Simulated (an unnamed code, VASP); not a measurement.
This is a calculation of Nb2N for the unnamed code.

The input input.yaml:

```yaml
crystal:
  lattice:
    - [3.1574200603, -0.0315742006, 0.0]
    - [-1.6060540899, 2.7501930829, 0.0]
    - [0.0, 0.0, 4.856693]
  atoms:
    - { symbol: Nb, position: [0.3333333333, 0.6666666667, 0.74758] }
    - { symbol: Nb, position: [0.6666666667, 0.3333333333, 0.25242] }
    - { symbol: "N", position: [0.0, 0.0, 0.5] }
hamiltonian:
  xc: pbe
  pseudopotentials: { kind: paw }
kpoints:
  mp_grid: { grid: [10, 10, 6] }
scf:
  occupations: { method: fermi_dirac, width: 0.05 }
output:
  forces: true
  stress: true
  eigenvalues: true
```

Potentials or basis: unnamed-code PAW.

Launch:

```sh
$ dft run input.yaml --threads 2 --pin off --max-ram 5632MiB --backend cpu --events-out ev --progress --plain --runs-dir out
```

Translate it to VASP 6.6.1. Potentials there: VASP PAW PBE potentials, release 64 (Nb_sv, N).

As run (the cutoff follows the program's own potentials):

File INCAR:

```
SYSTEM = Nb2N
ALGO = Fast ; EDIFF = 1E-6
ENCUT = 520 ; GGA = PE
ISIF = 2 ; ISMEAR = -1
LASPH = .True. ; LCHARG = .False.
LREAL = .False. ; LWAVE = .False.
NELM = 80 ; PREC = Accurate
SIGMA = 0.05
```

The input KPOINTS:

```
k-points
0
Gamma
  10 10 6
  0 0 0
```

POSCAR

```
Nb2N
1.0
    3.1574200603     -0.0315742006      0.0000000000
   -1.6060540899      2.7501930829      0.0000000000
    0.0000000000      0.0000000000      4.8566930000
Nb N
2 1
Direct
    0.3333333333      0.6666666667      0.7475800000
    0.6666666667      0.3333333333      0.2524200000
    0.0000000000      0.0000000000      0.5000000000
```

Potentials or basis: VASP PAW PBE potentials, release 64 (Nb_sv, N).

Command:

```console
$ cat potpaw_PBE.64/Nb_sv/POTCAR potpaw_PBE.64/N/POTCAR > POTCAR
$ mpirun -np 1 vasp_std > vasp.out
```

Both were run:

|  | VASP | unnamed code | unnamed code less VASP |
| --- | --- | --- | --- |
| gap on the k mesh at the Fermi level (eV) | none | none | - |
| pressure (GPa) | -3.7 | -3.3 | +0.46 |
| largest component of the traceless stress (GPa) | 2.87 | 2.87 | -0.001 |
| rms of the force components (eV/Å) | 0.111 | 0.107 | -0.0035 |

Atom by atom the forces differ by 0.004 eV/Å (rms over components). A gap of «none» marks a metal or a gap that the smearing closes.

Run times:

- unnamed code: 4.1 s of wall time on 2 threads of an Arm Neoverse V2, started by `dft run input.yaml --threads 2 --pin off --max-ram 5632MiB --backend cpu --events-out ev --progress --plain --runs-dir out`.

Each run was timed once on a shared host, so it is rough. A time includes anything else that the run computed. The unnamed code was a development build. These times show the scale of the cost.
